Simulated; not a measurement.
# Be₂B: Boltzmann equation against the high-temperature formula — the program, plane waves and PAW

Space group Fm-3m (No. 225), 3 atoms in the cell of the first input below: a = 3.231 Å, b = 3.231 Å, c = 3.231 Å, α = 60.00°, β = 60.00°, γ = 60.00°.

The structure is a measured one, not always of the ambient phase, relaxed without spin–orbit coupling to zero pressure (pressure 0.0 GPa with this functional, without spin–orbit coupling). Functional: PBE.

Input:

```yaml
crystal:
  lattice:
    - [0.0, 2.2846998666, 2.2846998666]
    - [2.2846998666, 0.0, 2.2846998666]
    - [2.2846998666, 2.2846998666, 0.0]
  atoms:
    - { symbol: Be, position: [0.25, 0.25, 0.25] }
    - { symbol: Be, position: [0.75, 0.75, 0.75] }
    - { symbol: B, position: [0.0, 0.0, 0.0] }
basis:
  ecutwfc: 420
  ecutrho_ratio: 4
kpoints:
  mp_grid: { grid: [12, 12, 12] }
hamiltonian:
  xc: pbe
scf:
  occupations: { method: methfessel_paxton, width: 0.2 }
output: {}
phonons:
  supercell: [2, 2, 2]
  qpath:
    path:
      - [[0.0, 0.0, 0.0], [0.5, 0.0, 0.5], [0.625, 0.25, 0.625]]
      - [[0.375, 0.375, 0.75], [0.0, 0.0, 0.0], [0.5, 0.5, 0.5], [0.5, 0.25, 0.75], [0.5, 0.0, 0.5]]
    npoints: 6
  electrical_resistivity: { mesh: [24, 24, 24], temperatures: [50, 100, 200, 300, 500] }
  superconductivity: { mesh: [24, 24, 24], eliashberg_equations: false }
```

```bash
dft run input.yaml --threads 8 --pin off --max-ram 15360MiB --backend cpu --events-out ev --progress --plain --runs-dir out
```

Time: 43 s on 8 threads of Arm Neoverse V2 (shared host), peak memory 1.5 GiB.

λ_tr,xx from the finest mesh down: 0.550, 0.559, 0.488. The next coarser mesh moves the resistivity at 300 K by 2 % along the axis that moves most.

The run gives λ_tr,xx = 0.550 and a Drude plasma energy ħω_p,xx = 8.88 eV.

Problem. Estimate the resistivity along x at 300 K from the high-temperature formula.

Solution. ħ/τ = 2π λ_tr k_B T = 0.0893 eV and ρ = 1/(ε0 ω_p² τ) = 8.42 μΩ cm. The Boltzmann solution gives 4.86 μΩ cm, so the estimate is 73 % high.

```csv
T (K),ρ_xx (μΩ cm),ρ_zz (μΩ cm),"formula, xx","R_H, field along x, y or z (10⁻¹¹ m³/C)"
50,0.01,0.01,1.40,12.2
100,0.17,0.17,2.81,11
200,1.81,1.81,5.61,9.79
300,4.86,4.86,8.42,8.88
500,11.50,11.50,14.03,8.16
```

At 300 K the next coarser mesh moves R_H by under 1 %.

At 50 K the solution is 0.0071 times the linear formula, and at 500 K 0.82 times. The formula is meant for temperatures above the phonon energies and for bands that vary little within k_B T.

Caveats: small supercell, couplings not converged in it.

The linear formula overestimates the resistivity at every temperature listed, but the relative gap narrows steadily on warming. The main reason is probably the stiff lattice of light Be and B atoms: many of the phonons that scatter carriers strongly have energies well above k_B T at room temperature and are barely populated, whereas the formula gives every mode its classical occupation. As these modes become active, the resistivity rises faster than in proportion to temperature, even between 300 and 500 K. The low value at 300 K therefore doesn't by itself signal weak coupling.

The positive Hall coefficient fits simple electron counting. Be₂B has one valence electron fewer than the octet compound Be₂C, which leaves holes in bonding bands of largely anion p character. The fall of the coefficient on warming suggests that scattering is redistributed over the Fermi surface, not that the number of carriers changes. In a real sample, defect scattering would probably mask the tiny phonon resistivity at 50 K.
